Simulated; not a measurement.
What is wrong with this input? (SiO$_{2}$)

The input below was meant for crystalline SiO$_{2}$, with PBE, plane waves and PAW.

```yaml
crystal:
  lattice:
    - [4.2573816869, -2.4585013378, 0.0]
    - [4.2573816869, 2.4585013378, 0.0]
    - [0.0, 0.0, 5.407]
  atoms:
    - { symbol: Si, position: [0.4701, 0.0, 0.1667] }
    - { symbol: Si, position: [0.52995, 0.47005, 0.5] }
    - { symbol: Si, position: [0.0, 0.5299, 0.8333] }
    - { symbol: O, position: [0.2671, 0.5861, 0.7147] }
    - { symbol: O, position: [0.8536, 0.4137, 0.6193] }
    - { symbol: O, position: [0.5863, 0.1464, 0.3807] }
    - { symbol: O, position: [0.146, 0.2679, 0.0493] }
    - { symbol: O, position: [0.4139, 0.7329, 0.2853] }
    - { symbol: O, position: [0.7321, 0.854, 0.9507] }
basis:
  ecutwfc: 420
kpoints:
  mp_grid: { grid: [6, 6, 4] }
hamiltonian:
  xc: pbe
  hubbard: { sites: [{ species: O, l: d, u_eff: 4.0 }] }
scf:
  occupations: { method: gaussian, width: 0.02 }
output:
  forces: true
  stress: true
  eigenvalues: true
```

Command:

```bash
dft run input.yaml --threads 2 --pin off --max-ram 5120MiB --backend cpu --events-out ev --progress --plain --runs-dir out
```

The program printed:

```text
Error: inconsistent input (hamiltonian.hubbard.sites[].l, hamiltonian.hubbard.sites[].shell): the file of O doesn't list 3d, and it can't be added: PBE doesn't bind the shell 3d of the free atom, whose level lies at +0.76 eV. Type an atom or ion with it (hamiltonian.pseudopotentials.projection_atoms), take another file or name another shell
```

**Question.** What is the cause?
A. An atom listed twice
B. One k-point for a metal
C. No empty bands beside a smearing
D. A Hubbard U on a shell that the atom lacks
E. Lattice vectors converted from bohr twice

**Answer.** D. The term needs an orbital to project on. The cure is the entry removed.

Fix:

```diff
 hamiltonian:
-  hubbard: { sites: [{ species: O, l: d, u_eff: 4.0 }] }
```

The mended run converges, with a pressure of 6.99 GPa, a largest force of 0.414 eV/Å, a gap on the mesh of 5.99 eV.

The mended run took 20 s on 2 threads of Intel(R) Xeon(R) Processor @ 2.50GHz (Skylake/Cascade Lake), on a shared host, peak memory 0.45 GiB.